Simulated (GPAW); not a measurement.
**MnAu and the effect of the starting magnetic order**

Symmetry: Pm-3m, No. 221, cubic system. The conventional cell has a = 3.208 Å, b = 3.208 Å, c = 3.208 Å, α = 90.00°, β = 90.00°, γ = 90.00°. Au (site symmetry m-3m) has 8 Mn at 2.78 Å as nearest neighbours. Mn (site symmetry m-3m) is surrounded by 8 Au at 2.78 Å.

The cell comes from a database or a generator and needn't be the stable form of this composition.

Kept alike: task single point; functional PBEsol; k mesh 4 × 8 × 8; occupations fermi-dirac, width 0.05 eV. Program: GPAW, PAW data sets generated for this functional, cutoff 600 eV. The mesh is that of the run's cell of 4 atoms. No spin-orbit coupling.

| starting magnetic order | largest site moment (μB) | moment of the cell (μB) | free energy over the lowest row (meV/atom) |
| --- | --- | --- | --- |
| afm | 3.79 | 0.00 | 0.00 |
| afm larger moments | 3.79 | 0.00 | 0.00 |
| fm | 3.75 | 8.05 | 50.73 |
| fm larger moments | 3.75 | 8.05 | 50.73 |
| nm | 0.00 | 0.00 | 793.71 |

For a metal such a mesh leaves the last digits unconverged. Moments of the cell are magnitudes, and a label names the start alone. The runs hold the magnetic state that their start led to, which needn't be the lowest. The row without spin has no moments by construction. Site moments count inside each atom's sphere or projector.

What does the starting magnetic order change here?

The largest site moment runs from 0.00 (nm) to 3.79 μB (afm; afm larger moments). The moment of the cell runs from 0.00 (afm; afm larger moments; nm) to 8.05 μB (fm; fm larger moments). The free energy is lowest at afm; afm larger moments, and 793.71 meV an atom higher at nm. Starts that end at one energy have found one state: afm; afm larger moments | fm; fm larger moments.

The energies separate two scales: forming the Mn moment gains far more than aligning the moments one way or the other. Antiparallel order lies 50.73 meV/atom below parallel order, while the site moment barely changes, from 3.79 to 3.75 μB, so Mn behaves largely as a local-moment atom even though the compound is a metal. The reason is the nearly half-filled Mn 3d shell, whose strong intra-atomic exchange fills the majority states and leaves the minority states mostly empty. The filled Au 5d shell lies deeper and does little to quench this moment.

With such a filling, antiparallel neighbours let occupied d states mix with empty states of the same spin on the next Mn, which probably drives the antiferromagnetic preference, alongside exchange carried by the conduction electrons. This agrees with the antiferromagnetism known for MnAu. Because the cell is held cubic, the comparison doesn't show how much the tetragonal distortion that accompanies the order in the real compound would add to its stability.

Run times: 5 timed runs behind this (PBEsol single point; inputs of 4 atoms) took 59 s to 2 min of wall time each (median 1.8 min), on one thread of Intel Xeon 6975P-C (Granite Rapids). The hosts were shared with other jobs, which can slow a run.
